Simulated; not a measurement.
The system is LiO.

```
O Li
1.0
     2.53812    0.00000    0.00000
     0.00000    2.53812    0.00000
     0.00000    0.00000    2.53812
O Li
1 1
Direct
  0.00000 0.00000 0.00000
  0.50000 0.50000 0.50000
```

The cell comes from a database or a generator and needn't be the stable form of this composition.

| Item | Value |
| --- | --- |
| Program | unnamed code |
| Task | relaxation of cell and atoms |
| Functional | revPBE |
| Dispersion | D3(BJ) |
| Potentials or basis | all-electron LAPW, scalar-relativistic |
| Basis error allowed | 0.001 eV/atom |
| k mesh | 10 × 10 × 10 |
| Occupations | fermi-dirac, width 0.05 eV |
| Spin | no spin polarisation |

At the start: volume 8.18 Å³/atom.

Q: Where does the relaxation end?

A: Over 5 steps the energy falls by 28.2 meV/atom and the volume is 7.27 Å³/atom (-11.1 %); space group Pm-3m (No. 221, to 0.05 Å).

Step by step:
```tsv
step	energy change (eV)	largest force (eV/Å)	volume (Å³)
1	0.0000	0.0000	16.35
2	-0.0347	0.0000	15.62
3	-0.0552	0.0000	14.30
4	-0.0564	0.0000	14.53
5	-0.0564	0.0000	14.53
```

Final structure:
```xyz
2
Lattice="2.4405 0.0000 0.0000 0.0000 2.4405 0.0000 0.0000 0.0000 2.4405" Properties=species:S:1:pos:R:3 pbc="T T T"
O     0.0000    0.0000    0.0000
Li    1.2202    1.2202    1.2202
```

The revPBE+D3(BJ) cell relaxation behind this (2 atoms in its input) needed 11 s (wall time) on one thread of Arm Neoverse V1, with a peak memory of 0.24 GiB. Launch command: `dft run input.yaml --threads 1 --pin off --max-ram 3072MiB --backend cpu --events-out ev --progress --plain --runs-dir out`. The host was shared with other jobs. The program was a development build.
